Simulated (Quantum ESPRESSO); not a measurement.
A calculation with Quantum ESPRESSO 7.5 of DyN (ASE script, Cartesian positions):

Contents of run.py:

```python
import numpy as np
from ase.calculators.espresso import Espresso, EspressoProfile
from ase.io import read

atoms = read('DyN.xyz')
atoms.set_initial_magnetic_moments([5.0, 0.0])

input_data = {
    'control': {'calculation': 'scf', 'prefix': 'pwscf', 'outdir': './tmp', 'tprnfor': True, 'tstress': True, 'disk_io': 'nowf'},
    'system': {'ecutwfc': 60.0, 'ecutrho': 480.0, 'nbnd': 22, 'input_dft': 'pbesol', 'occupations': 'smearing', 'smearing': 'fd', 'degauss': 0.00367493, 'nspin': 2},
    'electrons': {'conv_thr': 4e-10, 'electron_maxstep': 120, 'mixing_beta': 0.3},
}
pseudopotentials = {'N': 'N.pbe-n-radius_5.UPF', 'Dy': 'Dy.paw.z_20.atompaw.wentzcovitch.v1.2.upf'}
profile = EspressoProfile(command='mpirun -n 2 pw.x -nk 2', pseudo_dir='pseudo')
dft = Espresso(profile=profile, input_data=input_data, pseudopotentials=pseudopotentials, kpts=(9, 9, 9), koffset=(0, 0, 0))
atoms.calc = dft

print(f'energy {atoms.get_potential_energy():.8f} eV')
print('forces (eV/A)')
print(np.round(atoms.get_forces(), 6))
print('stress (eV/A^3, Voigt)')
print(np.round(atoms.get_stress(), 8))
print(f'Fermi level {dft.get_fermi_level():.4f} eV')
```

DyN.xyz

```xyz
2
Lattice="0.0000000000 2.4525000000 2.4525000000 2.4525000000 0.0000000000 2.4525000000 2.4525000000 2.4525000000 0.0000000000" Properties=species:S:1:pos:R:3 pbc="T T T"
Dy     0.0000000000      0.0000000000      0.0000000000
N      2.4525000000      2.4525000000      2.4525000000
```

Potentials or basis: SSSP 1.3 efficiency PBE.

Run with:

```sh
$ OMP_NUM_THREADS=1 python run.py
```

Problem. Write the same calculation in another form: native input, structure typed inline.

Solution. As run:

File pw.in:

```
&CONTROL
  calculation = 'scf'
  prefix = 'pwscf'
  outdir = './tmp'
  pseudo_dir = './pseudo'
  tprnfor = .true.
  tstress = .true.
  disk_io = 'low'
/
&SYSTEM
  ibrav = 0
  nat = 2
  ntyp = 2
  ecutwfc = 60
  ecutrho = 480
  nbnd = 22
  input_dft = 'pbesol'
  occupations = 'smearing'
  smearing = 'fd'
  degauss = 0.00367493
  nspin = 2
  starting_magnetization(1) = 0.25
  starting_magnetization(2) = 0
/
&ELECTRONS
  conv_thr = 4d-10
  electron_maxstep = 120
  mixing_beta = 0.3
/
ATOMIC_SPECIES
Dy   162.5000 Dy.paw.z_20.atompaw.wentzcovitch.v1.2.upf
N     14.0070 N.pbe-n-radius_5.UPF
CELL_PARAMETERS angstrom
   0.0000000000    2.4525000000    2.4525000000
   2.4525000000    0.0000000000    2.4525000000
   2.4525000000    2.4525000000    0.0000000000
ATOMIC_POSITIONS crystal
Dy     0.0000000000    0.0000000000    0.0000000000
N      0.5000000000    0.5000000000    0.5000000000
K_POINTS automatic
9 9 9 0 0 0
```

pp_density.in

```
&INPUTPP
  prefix = 'pwscf'
  outdir = './tmp'
  filplot = 'density.dat'
  plot_num = 0
/
&PLOT
  nfile = 1
  filepp(1) = 'density.dat'
  iflag = 3
  output_format = 6
  fileout = 'density.cube'
/
```

The input pp_potential.in:

```
&INPUTPP
  prefix = 'pwscf'
  outdir = './tmp'
  filplot = 'potential.dat'
  plot_num = 11
/
&PLOT
  nfile = 1
  filepp(1) = 'potential.dat'
  iflag = 3
  output_format = 6
  fileout = 'potential.cube'
/
```

File pp_spin.in:

```
&INPUTPP
  prefix = 'pwscf'
  outdir = './tmp'
  filplot = 'spin.dat'
  plot_num = 6
/
&PLOT
  nfile = 1
  filepp(1) = 'spin.dat'
  iflag = 3
  output_format = 6
  fileout = 'spin.cube'
/
```

Potentials or basis: SSSP 1.3 efficiency PBE.

Launch:

```sh
$ OMP_NUM_THREADS=1 mpirun -n 2 pw.x -nk 2 -in pw.in > pw.out
$ OMP_NUM_THREADS=1 mpirun -n 1 pp.x -in pp_density.in > pp_density.out
$ OMP_NUM_THREADS=1 mpirun -n 1 pp.x -in pp_potential.in > pp_potential.out
$ OMP_NUM_THREADS=1 mpirun -n 1 pp.x -in pp_spin.in > pp_spin.out
```

Both were run:

|  | ASE script, Cartesian positions | native input, structure typed inline |
| --- | --- | --- |
| Pressure | -9.7 GPa | -9.7 GPa |
| Band gap on the k mesh | none (metal or under the smearing width) | none (metal or under the smearing width) |
| Net moment | 5.02 μB per cell | 5.02 μB per cell |
| Absolute moment | 5.05 μB per cell | 5.05 μB per cell |
| Site moments | Dy +4.91; N +0.09 μB | Dy +4.91; N +0.09 μB |
| Valence electrons inside the program's atomic spheres | Dy 16.51; N 5.22 | Dy 16.51; N 5.22 |

Keys that steer only the numerical path or the files written may differ.

Caveat: the potentials were made for another functional, which shifts forces and pressure; the magnetic or orbital state may not be the lowest; spin-orbit coupling is left out, which moves the levels of the heavy elements; without U or exact exchange the f levels are misplaced, which can close gaps and shift moments and volumes.

Of two timed runs behind this (PBEsol single point; inputs of 2 atoms), the shorter took 72 s of wall time and the longer 3.2 min, on 2 MPI ranks of Arm Neoverse V2 or Intel Xeon Platinum 8175M (Skylake/Cascade Lake). The hosts were shared, so the times are rough.
